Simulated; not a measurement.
# LiPt$_{2}$: do energies and stresses tell the same story?

Theory: DFT PBE, scalar-relativistic, plane waves, PAW.

Cutoff 420 eV; k points 8×8×8 on the computed 6-atom cell (Γ-centred); Gaussian smearing, width 0.10 eV; no spin polarisation.

Relaxed cell: Fd-3m, a = 7.438 Å, b = 7.438 Å, c = 7.438 Å, α = 90.00°, β = 90.00°, γ = 90.00°, 6 atoms in the primitive cell. Whether it is the stable form of this composition wasn't checked.

Energies at zero smearing and pressures from the stress tensor, at volumes with shape and atoms relaxed:
| V (Å³/atom) | E − E(first) (meV/atom) | P (GPa) |
| --- | --- | --- |
| 15.090 | 0.00 | 24.14 |
| 15.604 | -64.61 | 16.37 |
| 16.119 | -106.44 | 9.90 |
| 16.633 | -129.27 | 4.51 |
| 17.148 | -136.27 | 0.02 |
| 17.662 | -130.09 | -3.72 |
| 18.177 | -112.96 | -6.82 |
| 18.863 | -76.26 | -10.14 |

Q: Check P = −dE/dV between neighbouring volumes, and get the bulk modulus from the pressures alone.

A: With 1 eV/Å³ = 160.2 GPa:
```csv
middle V (Å³/atom),−ΔE/ΔV (GPa),mean P (GPa)
15.347,20.124,20.255
15.862,13.025,13.138
16.376,7.111,7.208
16.891,2.180,2.267
17.405,-1.924,-1.847
17.919,-5.335,-5.267
18.520,-8.572,-8.480
```

The two differ by 0.13 GPa at most. The mean of two end pressures misses the average over a step by about ΔV² P″/12, up to 0.12 GPa here; with that taken off 0.02 GPa remains. Around V = 17.148 Å³/atom, the two neighbours give B = −V ΔP/ΔV = 17.148 × 8.23 / 1.029 = 137.1 GPa, against B0 = 136.2 GPa from the Birch–Murnaghan fit of the energies.

Spin–orbit coupling is left out, which can shift energies with elements as heavy as these.

Wall times with 6 atoms in the input, where recorded: PBE single point (8 runs), 6.1 to 64 s each; PBE cell relaxation, 48 s. They ran on one thread (processor not recorded). This isn't a like-for-like benchmark. The program was a development build.
